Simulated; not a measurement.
**InRh: the effect of functional**

Crystal: InRh.

```
In Rh
1.0
     3.23806    0.00000    0.00000
     0.00000    3.23806    0.00000
     0.00000    0.00000    3.23806
In Rh
1 1
Direct
  0.50000 0.50000 0.50000
  0.00000 0.00000 0.00000
```

The cell isn't the ideal one: volume scaled by 1.04.

Alike in all runs:

| Quantity | Value |
| --- | --- |
| Program | unnamed code |
| Task | single point |
| Potentials or basis | all-electron LAPW, scalar-relativistic |
| Cutoff | 255 eV (chosen from the basis error) |
| Basis error allowed | 0.001 eV/atom |
| k mesh | 8 × 8 × 8 |
| Occupations | fermi-dirac, width 0.05 eV |
| Spin | no spin polarisation |

Question: One run gave: pressure -4.9 GPa. Which functional did it use?
A. LDA
B. r2SCAN
C. PBEsol

Answer: B.

```tsv
functional	pressure (GPa)
LDA	-11.4
PBEsol	-7.1
r2SCAN	-4.9
```

Timing: 3 timed runs behind this (inputs of 2 atoms) needed 14 to 17 s of wall time each, on one thread of Intel Xeon at 2.7 GHz. The hosts were shared, so the times are rough. The program was a development build.
